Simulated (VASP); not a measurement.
Crystal: Cu3Pt.

```
Pt Cu
1.0
     3.71000    0.00000    0.00000
     0.00000    3.71000    0.00000
     0.00000    0.00000    3.71000
Pt Cu
1 3
Direct
  0.00000 0.00000 0.00000
  0.50000 0.50000 0.00000
  0.50000 0.00000 0.50000
  0.00000 0.50000 0.50000
```

- Program: VASP 6.6.1
- Task: single point
- Functional: PBEsol
- Potentials or basis: VASP PAW PBE potentials, release 64 (Pt, Cu)
- Cutoff: 520 eV
- k mesh: 7 × 7 × 7
- Occupations: fermi-dirac, width 0.05 eV
- Spin: no spin polarisation

On this cell: pressure -5.7 GPa; largest force zero by symmetry; band gap on the k mesh none (metal or under the smearing width).

The same run follows on a disturbed copy (atoms moved at random, drawn with an rms of 0.05 Å):

```
Pt Cu
1.0
     3.71000    0.00000    0.00000
     0.00000    3.71000    0.00000
     0.00000    0.00000    3.71000
Pt Cu
1 3
Direct
  0.00871 0.99377 0.99237
  0.50309 0.50431 0.00551
  0.48735 0.00597 0.50376
  0.01087 0.50493 0.52404
```

Q: What changes?

A: The energy (extrapolated to zero smearing) moves by +20.4 meV/atom; pressure -4.6 GPa; largest force 1.101 eV/Å; band gap on the k mesh none (metal or under the smearing width).

Forces in eV/Å, atoms in the order of the input:
```
Pt  -0.532  0.441  0.857
Cu   0.197 -0.192  0.148
Cu   0.603 -0.019 -0.242
Cu  -0.269 -0.230 -0.763
```

Stress tensor (GPa, compression positive):
```
-4.91 -0.07 -0.32
-0.07 -4.35  0.51
-0.32  0.51 -4.53
```

Caveats: the PAW data sets were made with another functional, which shifts forces and pressure a little.

Run times: of two timed runs behind this (PBEsol single point; inputs of 4 atoms), the shorter took 31 s of wall time and the longer 3.9 min, on one MPI rank of Intel Xeon Platinum 8488C (Sapphire Rapids). Launch command: `mpirun -np 1 vasp_std > vasp.out`. The hosts were shared with other jobs.
